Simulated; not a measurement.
AlN: from supercell energies to defect levels (N interstitial)

The calculation used DFT PBE, scalar-relativistic, plane waves, PAW. (420 eV cutoff, 2×2×2 k-mesh, shifted by half a step, Gaussian smearing of 0.01 eV, collinear spin in charge 0, -2 alone)

Host crystal, relaxed:

```xyz
2
Lattice="0.0000 2.2016 2.2016 2.2016 0.0000 2.2016 2.2016 2.2016 0.0000" Properties=species:S:1:pos:R:3 pbc="T T T"
Al    0.0000    0.0000    0.0000
N     3.3024    3.3024    3.3024
```

The N interstitial was set at (0.500, 0.500, 0.500) of the host cell, in a supercell of 32 sites (341 Å³), relaxed at fixed cell in each charge q, from a start with the atoms near it displaced at random. In charges -2, -1 some atom moved by up to 1.2 Å, so the relaxed defect can differ in kind from the start: near the site, 4 N at 1.91 Å, 6 Al at 2.20 Å became 1 N at 1.50 Å, 1 Al at 1.79 Å, 2 Al at 1.94 Å, 1 N at 2.51 Å, 2 N at 2.76 Å (charge -2); 1 N at 1.50 Å, 1 Al at 1.76 Å, 2 Al at 1.92 Å (charge -1). The host's Kohn–Sham gap is 3.31 eV and its static dielectric constant 8.7 (mean). For each charge: the supercell's free energy over the neutral one with q electrons exchanged at the valence band top, F(q) − F(0) + qE_v; the image-charge term; and the term that aligns the potential far from the defect with the host's.

```json
{"q": "0", "F(q) − F(0) + qE_v (eV)": "0.000", "image charge (eV)": "0.000", "alignment (eV)": "0.000"}
{"q": "-1", "F(q) − F(0) + qE_v (eV)": "-1.982", "image charge (eV)": "0.344", "alignment (eV)": "-0.300"}
{"q": "-2", "F(q) − F(0) + qE_v (eV)": "2.104", "image charge (eV)": "1.374", "alignment (eV)": "-0.778"}
```

**Question.** Add the terms and find the levels between neighbouring charges, ε(q/q′) = [A(q′) − A(q)]/(q − q′), with and without the two corrections.

**Answer.** A(q): 0.000 eV for 0, -1.939 eV for -1, 2.701 eV for -2.
```
  level corrected (eV over E_v) uncorrected (eV)
 (0/-1)                    -1.94             -1.98
(-1/-2)                     4.64              4.09
```

As a check, a point charge in a simple cubic cell of this volume has q²αe²/(2εL) = 0.338 q² eV (e² = 14.40 eV Å, α = 2.837, L = 6.99 Å); the shape of the real cell can change it somewhat. The term grows as q², so it pushes donor levels down and acceptor levels up. The program doubts the alignment for q = -1, -2, so levels beside it are uncertain by about that term.

**Question.** Which of these charges is lowest with the Fermi level at the valence band top, at mid-gap and at the conduction band bottom?

**Answer.** The line A(q) + qE_F that lies lowest gives the charge: -1 at E_F = 0.00 eV, -1 at E_F = 1.66 eV, -1 at E_F = 3.31 eV. (0/-1) and (-1/-2) fall outside this Kohn–Sham gap, so the change of charge isn't reached within it; the real gap is usually wider and may hold a localised level, while a level that comes from a carrier in the host's bands only marks the band edge and moves with it. In charge -2 the cell has partly filled levels, from a carrier spread over the host's bands, a defect level that the small cell broadens into a band, or a degenerate defect level, so the levels beside it are doubtful. In charge -2 the extra carrier may sit in the host's bands, sampled away from their edge; a term of -1.33 eV would put the level beside it at that edge (it also undoes corrections that don't apply to a spread carrier) and isn't included above. Charges beyond those computed could lie lower near the band edges.

**Question.** The neutral defect forms at 9.07 eV with atoms taken from and returned to the elements. What are the formation energies at those three Fermi levels, and what share of sites would hold the defect at 1200 K with E_F at mid-gap, if the host still stood at that temperature?

**Answer.** E_f = E_f(0) + A(q) + qE_F = 7.13, 5.48, 3.82 eV. In the dilute limit the share is exp(−E_f/k_BT) = exp(−5.478/0.1034) = 9.8×10⁻²⁴, leaving out degeneracy and vibrational entropy. This is the N-rich limit; a poorer supply of N, or a competing compound of it, raises E_f. The small cell and the narrow Kohn–Sham gap leave errors of tenths of an eV or more, which change the share by orders of magnitude.

This zinc-blende form isn't the usual stable structure of the compound.

Cost: 6 of the runs behind this took 1.1 to 86 s of wall time each (median 36 s), on 1 to 4 threads of AMD EPYC 9R45 (Zen 5) or Intel Xeon Platinum 8259CL (Skylake/Cascade Lake), where recorded. Among them: PBE single point (32 atoms), 1.1 s on 4 threads; PBE relaxation (3 runs, 33 atoms), 68 to 86 s each on 4 threads. Launch command of the longest: `dft run input.yaml --threads 4 --pin off --max-ram 10240MiB --backend cpu --events-out ev --progress --plain --runs-dir out`. This isn't a like-for-like benchmark. Some machines were shared, so the times are rough. The program was a development build.
